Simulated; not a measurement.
Predict the output of the script below (unnamed code's Python interface).

`plan_nbrh.py`
```python
"""Dry run for NbRh: grids, bands and k-points."""

from dataclasses import replace
import warnings

import dft as az
from pymatgen.core import Lattice, Structure
from pymatgen.io.ase import AseAtomsAdaptor


def main() -> None:
    warnings.simplefilter("ignore", az.DeckWarning)

    pmg_structure = Structure(
        Lattice([(2.842, 0.0, 0.0), (0.0, 2.842, 0.0), (0.0, 0.0, 3.809)]),
        ["Nb", "Rh"],
        [
            (0.0, 0.0, 0.0),
            (0.5, 0.5, 0.5),
        ],
    )
    nbrh = az.Crystal.from_ase(AseAtomsAdaptor.get_atoms(pmg_structure))

    job = (
        nbrh.calculation()
        .functional("LDA")
        .pseudopotentials("nc")
        .kpoints(8, 8, 6)
        .occupations("methfessel_paxton", width=0.05)
        .mixing("anderson", preconditioner="none")
        .initial_density(normalization="atom")
        .scf(max_iterations=60)
    )
    for repeats in [(1, 1, 1), (2, 1, 1), (2, 2, 1)]:
        told = replace(job, crystal=nbrh.supercell(*repeats)).session().plan(dry_run=True).describe()
        print(repeats, "bands", told.n_bands, "plane waves", tuple(told.n_pw_range), "k-points", len(told.kweights), "grid", tuple(told.fft_dense), "operations", told.n_sym_ops)


if __name__ == "__main__":
    main()
```

Output of `python plan_nbrh.py`:
```text
(1, 1, 1) bands 19 plane waves (2854, 2936) k-points 60 grid (36, 36, 45) operations 16
(2, 1, 1) bands 36 plane waves (5738, 5824) k-points 100 grid (72, 36, 45) operations 16
(2, 2, 1) bands 72 plane waves (11552, 11628) k-points 60 grid (72, 72, 45) operations 64
```

The run behind this (2 atoms in its input) took 0.9 s on one thread of AMD EPYC 9R45 (Zen 5). The host was shared, and the program was a development build.
